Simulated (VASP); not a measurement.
# AgI: relaxation of cell and atoms with PBEsol

The system is AgI.

```xyz
2
Lattice="0.0000 3.2365 3.2365 3.2365 0.0000 3.2365 3.2365 3.2365 0.0000" Properties=species:S:1:pos:R:3 pbc="T T T"
I     4.8548    4.8548    4.8548
Ag    0.0000    0.0000    0.0000
```

Measurements of this composition are mostly on another form, of space group No. 229.

| Property | Result |
| --- | --- |
| Program | VASP 6.6.1 |
| Task | relaxation of cell and atoms |
| Functional | PBEsol |
| Potentials or basis | VASP PAW PBE potentials, release 64 (I, Ag) |
| Cutoff | 600 eV |
| k mesh | 5 × 5 × 5 |
| Occupations | fermi-dirac, width 0.05 eV |
| Spin | spin-orbit coupling, no magnetisation |
| Further INCAR settings | ALGO = Normal; EDIFF = 1e-06; IBRION = 2; EDIFFG = -0.01; NSW = 40; ISIF = 3 |

```json
{"Relaxed volume": "33.55 Å³/atom", "Relaxed cell": "a = 4.561 Å, b = 4.561 Å, c = 4.561 Å, α = 60.00°, β = 60.00°, γ = 60.00°", "Space group after relaxing (to 0.05 Å)": "F-43m (No. 216)", "Energy gained by relaxing": "0.4 meV/atom", "Ionic steps": "2", "Pressure after relaxing": "0.0 GPa", "Valence electrons inside the program's atomic spheres": "I 4.28; Ag 9.84"}
```

Step by step:
```csv
step,energy change (eV),largest force (eV/Å),pressure (GPa),volume (Å³)
1,0.0000,0.0000,-0.34,67.80
2,-0.0007,0.0000,0.02,67.11
```

Final structure:
```xyz
2
Lattice="0.0000 3.2254 3.2254 3.2254 0.0000 3.2254 3.2254 3.2254 0.0000" Properties=species:S:1:pos:R:3 pbc="T T T"
I     4.8381    4.8381    4.8381
Ag    0.0000    0.0000    0.0000
```

Run time: 3.9 min on 1 thread of Intel(R) Xeon(R) Platinum 8259CL CPU @ 2.50GHz (Skylake/Cascade Lake) (shared host), peak memory 0.48 GiB.

Caveat: the PAW data sets were made with another functional, which shifts forces and pressure a little.
